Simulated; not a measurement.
**ZrAu2: tests of the settings**

The task here is to estimate one member of a computed series from the others.

Computed with an electronic-structure code (DFT PBE, scalar-relativistic, plane waves, PAW, unless a step's input says otherwise).

1 further run of the same task is left out (it didn't finish).

## Starting point

Symmetry: I4/mmm, No. 139, tetragonal system. The conventional cell has a = 3.570 Å, b = 3.570 Å, c = 8.831 Å, α = 90.00°, β = 90.00°, γ = 90.00°. Around Zr (site symmetry 4/mmm) lie 10 Au at 2.93 Å. Au (site symmetry 4mm) is surrounded by 5 Au at 2.91 to 2.97 Å and 5 Zr at 2.93 Å.

As a file:

```
Zr Au
1.0
    -1.78522    1.78522    4.41547
     1.78522   -1.78522    4.41547
     1.78522    1.78522   -4.41547
Zr Au
1 2
Direct
  0.00000 0.00000 0.00000
  0.66832 0.66832 0.00000
  0.33168 0.33168 0.00000
```

Source of the structure: the Materials Project (structure only). It is taken as it stands there.

## The base input

The input, input.yaml:

```yaml
crystal:
  lattice:
    - [-1.78522135, 1.78522135, 4.41547012]
    - [1.78522135, -1.78522135, 4.41547012]
    - [1.78522135, 1.78522135, -4.41547012]
  atoms:
    - { symbol: Zr, position: [0.0, 0.0, 0.0] }
    - { symbol: Au, position: [0.66831812, 0.66831812, 0.0] }
    - { symbol: Au, position: [0.33168188, 0.33168188, 0.0] }
basis:
  ecutwfc: 420
kpoints:
  mp_grid: { grid: [16, 16, 16] }
hamiltonian:
  xc: pbe
scf:
  occupations: { method: gaussian, width: 0.1 }
output:
  forces: true
  stress: true
  eigenvalues: true
  populations: true
```

It was run beforehand and gave: -10161.4344 eV/atom at zero smearing, pressure 2.39 GPa, largest force 0.018 eV/Å, no gap on the mesh, in 6 SCF cycles and 26 s.

The first run:

The input, input.yaml:

```yaml
crystal:
  lattice:
    - [-1.78522135, 1.78522135, 4.41547012]
    - [1.78522135, -1.78522135, 4.41547012]
    - [1.78522135, 1.78522135, -4.41547012]
  atoms:
    - { symbol: Zr, position: [0.0, 0.0, 0.0] }
    - { symbol: Au, position: [0.66831812, 0.66831812, 0.0] }
    - { symbol: Au, position: [0.33168188, 0.33168188, 0.0] }
basis:
  ecutwfc: 200
kpoints:
  mp_grid: { grid: [16, 16, 16] }
hamiltonian:
  xc: pbe
scf:
  occupations: { method: gaussian, width: 0.1 }
output:
  forces: true
  stress: true
  eigenvalues: true
```

Steps of the session up to this table: Plane-wave cutoff set to 200 eV; Plane-wave cutoff: 250 eV; Plane-wave cutoff: 300 eV; Plane-wave cutoff: 350 eV; Plane-wave cutoff: 500 eV; Plane-wave cutoff: 600 eV.

One table of the session follows, with a row left open; its other results are not shown here.

| cutoff (eV) | ΔE (meV/atom) | pressure (GPa) | largest change of a force component (eV/Å) |
| --- | --- | --- | --- |
| 200 | 6853 | 12.07 | 0.219 |
| 250 | 888 | 3.27 | 0.085 |
| 300 | 85.4 | 2.06 | 0.005 |
| 350 | 6.34 | 2.41 | 0.002 |
| 420 | 1.22 | 2.39 | 0.000 |
| 500 | ? | ? | ? |
| 600 | 0.00 | 2.38 | 0.000 |

Q: Estimate the row for cutoff (eV) = 500 from the others.

Worked estimate for «ΔE (meV/atom)». A straight line through the neighbours (420, 1.22) and (600, 0.00) gives 1.22 + (0.00 − 1.22) × (500 − 420) / (600 − 420) = 0.68; a parabola fitted to 3 rows on both sides gives -1.45.

**Answer.** ΔE (meV/atom): 0.19; pressure (GPa): 2.38; largest change of a force component (eV/Å): 0.000. In «ΔE (meV/atom)» the line misses by +0.49 and the parabola by -1.64. Between these rows the values bend or scatter more than so simple an estimate can follow.

Limits of these values: Warnings in the runs' records: cutoff below recommended.

Cost: 7 of the runs behind this (PBE single point; inputs of 3 atoms) took 9.9 to 35 s of wall time each (median 16 s), on 2 threads (processor not recorded). The program was a development build.
